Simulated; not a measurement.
A crystal relaxed with r2SCAN in a PAW code has space group Pm-3m (No. 221) and a = 3.887 Å.

| atom | site | x | y | z |
| --- | --- | --- | --- | --- |
| Xx | 1a | 0.0000 | 0.0000 | 0.0000 |
| Mg | 1b | 0.5000 | 0.5000 | 0.5000 |
| F | 3c | 0.5000 | 0.5000 | 0.0000 |

The r2SCAN gap is indirect, 7.07 eV (R to Γ), below the direct gap of 7.52 eV at Γ. HSE06 gives an indirect gap of 8.35 eV, from R to Γ; the least direct gap is 8.81 eV at Γ. Meshes: r2SCAN 6×6×6, HSE06 4×4×4. r2SCAN's ε∞ is 1.9 in all directions.

Question: Which element is Xx?
A. Li
B. Na
C. Cs
D. H

Answer: B. Xx is Na: NaMgF3 (Pm-3m) from a database of computed structures. Around Na lie 12 F at 2.75 Å; around Mg lie 6 F at 1.94 Å; around F lie 2 Mg at 1.94 Å and 4 Na at 2.75 Å.

No spin polarisation and no zero-point or thermal motion.

The meshes of the hybrids are coarse, so their gaps aren't converged to the digits shown.

Run times: 8 timed runs behind this (inputs of 5 atoms) took 1.4 to 71 s of wall time each (median 6.1 s), on 2 threads of AMD EPYC 7R13 (Zen 3), plus one NVIDIA H100 GPU for 2 of the runs. The hosts were shared, so the times are rough. The program was a development build.
